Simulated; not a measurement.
# As₂O₃ — quadrupolar parameters

The cell is a Materials Project structure (computed, not necessarily an observed phase).

```yaml
crystal:
  lattice:
    - [0.00000, 5.57361, 5.57361]
    - [5.57361, 0.00000, 5.57361]
    - [5.57361, 5.57361, 0.00000]
  atoms:
    - { symbol: As, position: [0.35291, 0.35291, 0.35291] }
    - { symbol: As, position: [0.30873, 0.89709, 0.89709] }
    - { symbol: As, position: [0.89709, 0.89709, 0.30873] }
    - { symbol: As, position: [0.89709, 0.30873, 0.89709] }
    - { symbol: As, position: [0.35291, 0.35291, 0.94127] }
    - { symbol: As, position: [0.35291, 0.94127, 0.35291] }
    - { symbol: As, position: [0.94127, 0.35291, 0.35291] }
    - { symbol: As, position: [0.89709, 0.89709, 0.89709] }
    - { symbol: O, position: [0.42375, 0.07625, 0.42375] }
    - { symbol: O, position: [0.17375, 0.82625, 0.17375] }
    - { symbol: O, position: [0.42375, 0.42375, 0.07625] }
    - { symbol: O, position: [0.07625, 0.42375, 0.42375] }
    - { symbol: O, position: [0.42375, 0.07625, 0.07625] }
    - { symbol: O, position: [0.07625, 0.07625, 0.42375] }
    - { symbol: O, position: [0.82625, 0.82625, 0.17375] }
    - { symbol: O, position: [0.17375, 0.17375, 0.82625] }
    - { symbol: O, position: [0.07625, 0.42375, 0.07625] }
    - { symbol: O, position: [0.82625, 0.17375, 0.17375] }
    - { symbol: O, position: [0.17375, 0.82625, 0.82625] }
    - { symbol: O, position: [0.82625, 0.17375, 0.82625] }
```

Atom numbers follow the list; atoms alike are taken as one site, whose name carries the number of the first.

Computed with an electronic-structure code: DFT, LDA, plane waves and PAW, scalar-relativistic, 420 eV cutoff, Γ-centred 4×4×4 k-points, Fermi–Dirac smearing 0.02 eV.

C_Q = eQV_zz/h, which is 24.18 MHz for Q = 1 b and V_zz = 10²¹ V/m²; η = (V_xx − V_yy)/V_zz. Directions are in the Cartesian axes of the cell vectors above, for the atom listed; none is given where the gradient is under 0.02 or η is above 0.95.

**Question.** Give the quadrupolar parameters of the distinct sites.

**Answer.** 

| site | first atom | first shell | V_zz (10²¹ V/m²) | η | direction of V_zz (x, y, z) |
| --- | --- | --- | --- | --- | --- |
| As | 1 | 3 O at 1.80 Å | -26.3 | 0.00 | 0.58 0.58 0.58 |
| O | 9 | 2 As at 1.80 Å, angle 128° | 11.52 | 0.71 | 0.71 0.00 0.71 |

An axis of threefold or higher order runs through As, so V_zz lies along it and η is zero. At O V_zz runs parallel to the line that joins its two neighbours (within 1°).

The largest force is 0.3 eV/Å, so the atoms aren't at the calculated equilibrium and relaxing them would move these values.

Hardware: 1 thread of Intel Xeon Platinum 8375C CPU @ 2.90GHz (Ice Lake) (x86_64; 32 cores open to the job, memory cap 2.5 GiB, no GPU), a shared host with a load of 0.3 a core. Wall time 22 s, CPU time 22 s, peak memory 0.77 GiB.
